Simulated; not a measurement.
Input, command and steps of a relaxation.

```yaml
crystal:
  lattice:
    - [0.0, 2.202, 2.202]
    - [2.202, 0.0, 2.202]
    - [2.202, 2.202, 0.0]
  atoms:
    - { symbol: Li, position: [0.0, 0.0, 0.0] }
basis:
  ecutwfc: 420
kpoints:
  mp_grid: { grid: [16, 16, 16] }
hamiltonian:
  xc: pbe
  dispersion: d3bj
scf:
  occupations: { method: gaussian, width: 0.1 }
output:
  forces: true
  stress: true
  eigenvalues: true
  write_density: true
  write_potential: true
  elf: true
  volumetric_format: npy
relax:
  adjacent_minimum: "off"
  f_tol: 0.005
  max_steps: 80
  cell: { stress_tol: 0.05 }
```

```bash
dft run input.yaml --threads 1 --pin off --max-ram 2560MiB --backend cpu --events-out ev --progress --plain --runs-dir out
```

Theory: DFT PBE+D3(BJ), scalar-relativistic, plane waves, PAW.

Of 5 frames 4 are shown, positions in Å and forces in eV/Å; the SCF threshold varies from step to step. Steps run on the plane waves of an earlier cell, with a Pulay correction in the pressure. The basis is chosen afresh for the last frame, the zero of the energies, and at times for earlier ones too; energy and pressure step there, also at an unchanged geometry.

```xyz
1
Lattice="0.0000 2.2020 2.2020 2.2020 0.0000 2.2020 2.2020 2.2020 0.0000" Properties=species:S:1:pos:R:3:forces:R:3 pbc="T T T" step=1 free_energy_over_end_meV_per_atom=20.63 pressure_GPa=-1.90
Li    0.0000    0.0000    0.0000    0.0000    0.0000    0.0000
1
Lattice="0.0000 2.1546 2.1546 2.1546 0.0000 2.1546 2.1546 2.1546 0.0000" Properties=species:S:1:pos:R:3:forces:R:3 pbc="T T T" step=2 free_energy_over_end_meV_per_atom=7.27 pressure_GPa=-1.24
Li    0.0000    0.0000    0.0000    0.0000    0.0000    0.0000
1
Lattice="0.0000 2.0756 2.0756 2.0756 0.0000 2.0756 2.0756 2.0756 0.0000" Properties=species:S:1:pos:R:3:forces:R:3 pbc="T T T" step=3 free_energy_over_end_meV_per_atom=0.29 pressure_GPa=0.31
Li    0.0000    0.0000    0.0000    0.0000    0.0000    0.0000
1
Lattice="0.0000 2.0885 2.0885 2.0885 0.0000 2.0885 2.0885 2.0885 0.0000" Properties=species:S:1:pos:R:3:forces:R:3 pbc="T T T" step=5 free_energy_over_end_meV_per_atom=0.00 pressure_GPa=0.02
Li    0.0000    0.0000    0.0000    0.0000    0.0000    0.0000
```

It took 6.9 s on 1 thread of Arm Neoverse V1, on a shared host, peak memory 0.27 GiB.